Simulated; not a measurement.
# MoSe2 from r2SCAN to r2SCAN0

```
Se Mo
1.0
     1.65957    2.87445    0.00000
    -1.65957    2.87445    0.00000
     0.00000    0.00000   13.02214
Se Mo
4 2
Direct
  0.33330 0.33340 0.62500
  0.66660 0.66670 0.12500
  0.33330 0.33340 0.87500
  0.66670 0.66670 0.37500
  0.33330 0.33340 0.25000
  0.66660 0.66670 0.75000
```

First run. Computed with plane-wave PAW DFT: r2SCAN, 500 eV cutoff, 9×9×2 Γ-centred mesh, fermi-dirac occupations of width 0.100 eV. Spin: none.

Second run. Computed with plane-wave PAW DFT: r2SCAN0, 500 eV cutoff, 6×6×2 Γ-centred mesh, fermi-dirac occupations of width 0.100 eV. Spin: none. Both are single points on the same atoms.

Q: What does the second level change?

A: The two runs give:

| quantity | r2SCAN | r2SCAN0 |
| --- | --- | --- |
| gap over mesh and path (eV) | 0.95 | 2.02 |
| pressure (GPa) | 2.7 | -1.1 |
| formation energy (eV/atom) | -0.742 | -0.785 |
| largest force (eV/Å) | 0.41 | 0.01 |
| Bader charge of Se (e) | -0.54 | -0.55 |
| Bader charge of Mo (e) | +1.07 | +1.10 |

The gap opens by 1.07 eV, as exact exchange removes part of the self-interaction that lifts the filled states. At this fixed cell the pressure falls by 3.7 GPa, so the second level wants a smaller volume than the first.

Origin of the cell: a database entry at a slightly scaled volume.

Caveats: second run, the SCF threshold is loose for a stress; second run, the exchange threshold is loose for a stress; the cell is not relaxed; each run has its own k mesh, so differences hold the mesh's error too; formation energies are at zero smearing against the elements' usual phases under the same functional, gases as free molecules; pressure is positive in compression.

Of two timed runs behind this (inputs of 6 atoms), the shorter took 52 s of wall time and the longer 3.5 min, on 1 to 2 threads of AMD EPYC 9R45 (Zen 5), where recorded. Launch command of the longer: `dft run input.yaml --threads 2 --pin off --max-ram 5120MiB --backend cpu --events-out ev --progress --plain --runs-dir out`. Some hosts were shared, so the times are rough. The program was a development build.
